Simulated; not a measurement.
# NMR crystallography of NaSr₄B₃N₆: given against relaxed positions

Start: a structure deposited in the COD, atoms as given.

```cif
data_NaSr4B3N6
_symmetry_space_group_name_H-M 'Im-3m'
_symmetry_Int_Tables_number 229
_cell_length_a 7.5680
_cell_length_b 7.5680
_cell_length_c 7.5680
_cell_angle_alpha 90.000
_cell_angle_beta 90.000
_cell_angle_gamma 90.000
loop_
_atom_site_label
_atom_site_type_symbol
_atom_site_symmetry_multiplicity
_atom_site_Wyckoff_symbol
_atom_site_fract_x
_atom_site_fract_y
_atom_site_fract_z
Na Na 2 a 0.0000 0.0000 0.0000
Sr Sr 8 c 0.2500 0.2500 0.2500
B B 6 b 0.5000 0.0000 0.0000
N N 12 e 0.3250 0.0000 0.0000
```

One atom of each set is listed; the run and its k-mesh use a cell of 14 atoms with edges of 6.55, 6.55, 6.55 Å.

Level of theory: DFT, PBE, plane waves and PAW, scalar-relativistic, 420 eV cutoff, Γ-centred 5×5×5 k-points, Fermi–Dirac smearing 0.02 eV.

The largest force at the start is 1.4 eV/Å. Relaxing the ions at fixed cell moves them by 0.023 Å at most (atom 9, N) and 0.015 Å rms.

| site | moved (Å) | first shell before | first shell after | V_zz before (10²¹ V/m²) | η before |
| --- | --- | --- | --- | --- | --- |
| Sr | 0.000 | 6 N at 2.74 Å | 6 N at 2.73 Å | -6.29 | 0.00 |
| B | 0.000 | 2 N at 1.32 Å, angle 180° | 2 N at 1.35 Å, angle 180° | -3.46 | 0.00 |
| N | 0.023 | 1 B at 1.32 Å | 1 B at 1.35 Å | -1.47 | 0.00 |

**Question.** How do the gradients change?

**Answer.** 

```json
{"site": "Sr", "V_zz after": "-6.58", "η after": "0.00", "change of V_zz": "-0.29"}
{"site": "B", "V_zz after": "-3.40", "η after": "0.00", "change of V_zz": "+0.06"}
{"site": "N", "V_zz after": "-1.13", "η after": "0.00", "change of V_zz": "+0.34"}
```

The largest change of V_zz is on N, from -1.47 to -1.13. In per cent, |V_zz| changes by +5 on Sr, -2 on B, -23 on N (all sites that start above 0.5). Sites without a gradient aren't listed.

Without spin–orbit coupling (the program notes it for Sr) the gradients can shift by some per cent, and by up to a factor of two, as the program warns.

Cost: of two timed runs behind this (inputs of 14 atoms), the shorter took 12 s of wall time and the longer 30 s, on one thread of Arm Neoverse V2. Launch command: `dft run input.yaml --threads 1 --pin off --max-ram 2560MiB --backend cpu --events-out ev --progress --plain --runs-dir out`. The hosts were shared, so the times are rough. The program was a development build.
